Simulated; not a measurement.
Cell and atoms are relaxed with the symmetry kept. Start:

```
W O
1.0
     5.36874    0.00000    0.08084
     0.00000    5.34295    0.00000
    -0.16178    0.00000    7.87257
W O
4 12
Direct
  0.25163 0.26782 0.28244
  0.74837 0.76782 0.21756
  0.74837 0.73218 0.71756
  0.25163 0.23218 0.78244
  0.98923 0.00984 0.23207
  0.01077 0.50984 0.26793
  0.01077 0.99016 0.76793
  0.98923 0.49016 0.73207
  0.48290 0.98310 0.23186
  0.51710 0.48310 0.26814
  0.51710 0.01690 0.76814
  0.48290 0.51690 0.73186
  0.25004 0.28420 0.00385
  0.74996 0.78420 0.49615
  0.74996 0.71580 0.99615
  0.25004 0.21580 0.50385
```

All numbers below come from DFT PBE, scalar-relativistic, plane waves, PAW.

Settings: cutoff 420 eV, Γ-centred mesh 6×6×4 on the computed 16-atom cell, Gaussian smearing of 0.02 eV; no spin polarisation.

**Question.** What does it relax to?

**Answer.** The volume increases by 0.09 Å³/atom to 14.21 Å³/atom, and the energy falls by 0.2 meV/atom. Final structure:
```cif
data_structure
_symmetry_space_group_name_H-M 'P 1'
_symmetry_Int_Tables_number 1
_cell_length_a 5.3827
_cell_length_b 5.3627
_cell_length_c 7.8743
_cell_angle_alpha 90.000
_cell_angle_beta 90.048
_cell_angle_gamma 90.000
_cell_volume 227.30
loop_
_atom_site_label
_atom_site_type_symbol
_atom_site_fract_x
_atom_site_fract_y
_atom_site_fract_z
_atom_site_occupancy
W1 W 0.25018 0.27058 0.28199 1
W2 W 0.74982 0.77058 0.21801 1
W3 W 0.74982 0.72942 0.71801 1
W4 W 0.25018 0.22942 0.78199 1
O1 O 0.00175 0.99840 0.23344 1
O2 O 0.99825 0.49840 0.26656 1
O3 O 0.99825 0.00160 0.76656 1
O4 O 0.00175 0.50160 0.73344 1
O5 O 0.49558 0.99585 0.23341 1
O6 O 0.50442 0.49585 0.26659 1
O7 O 0.50442 0.00415 0.76659 1
O8 O 0.49558 0.50415 0.73341 1
O9 O 0.25010 0.28032 0.00382 1
O10 O 0.74990 0.78032 0.49618 1
O11 O 0.74990 0.71968 0.99618 1
O12 O 0.25010 0.21968 0.50382 1
```

Spin–orbit coupling is left out, which can shift energies with elements as heavy as these.

Cost: 1 run of about 8.3 core-minutes, on Intel Xeon 6975P-C (Granite Rapids) (shared hosts).